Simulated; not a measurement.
RbCaH3:

```xyz
5
Lattice="4.5470 0.0000 0.0000 0.0000 4.5470 0.0000 0.0000 0.0000 4.5470" Properties=species:S:1:pos:R:3 pbc="T T T"
Rb    0.0000    0.0000    0.0000
Ca    2.2735    2.2735    2.2735
H     2.2735    2.2735    0.0000
H     2.2735    0.0000    2.2735
H     0.0000    2.2735    2.2735
```

```yaml
Program: an electronic-structure code
Task: relaxation of cell and atoms
Functional: r2SCAN
Dispersion: rVV10
Potentials_or_basis: built-in PAW
Cutoff: "500 eV (not typed: the program's choice for these potentials)"
k_mesh: 6 × 6 × 6
Occupations: fermi-dirac, width 0.05 eV
Spin: no spin polarisation
```

At the start: volume 18.80 Å³/atom.

Problem. How do energy, volume and symmetry change on relaxing?

Solution. It ends after 5 steps and the volume is 18.12 Å³/atom (-3.6 %); space group Pm-3m (No. 221, to 0.05 Å).

Step by step:
```tsv
step	energy change (eV)	largest force (eV/Å)	volume (Å³)
1	0.0000	0.0000	94.01
2	-0.0106	0.0000	90.77
3	-0.0101	0.0000	90.77
4	-0.0102	0.0000	90.58
5	-0.0101	0.0000	90.58
```

Final structure:
```
CELL_PARAMETERS angstrom
4.49101 0.00000 0.00000
0.00000 4.49101 0.00000
0.00000 0.00000 4.49101
ATOMIC_POSITIONS crystal
Rb 0.00000 0.00000 0.00000
Ca 0.50000 0.50000 0.50000
H 0.50000 0.50000 0.00000
H 0.50000 0.00000 0.50000
H 0.00000 0.50000 0.50000
```

Caveat: the plane-wave basis is chosen anew once the cell has moved, so the energies of steps on either side of that aren't comparable; the PAW data sets come from PBE, with cores solved anew for the run's functional, which leaves a small shift of forces and pressure.

Time and hardware: the run behind this (5 atoms in its input) took 29 s of wall time on 2 threads of AMD EPYC 7R43 (Zen 3), with a peak memory of 0.71 GiB. The command was `dft run input.yaml --threads 2 --pin off --max-ram 5632MiB --backend cpu --events-out ev --progress --plain --runs-dir out`. The host was shared with other jobs. The program was a development build.
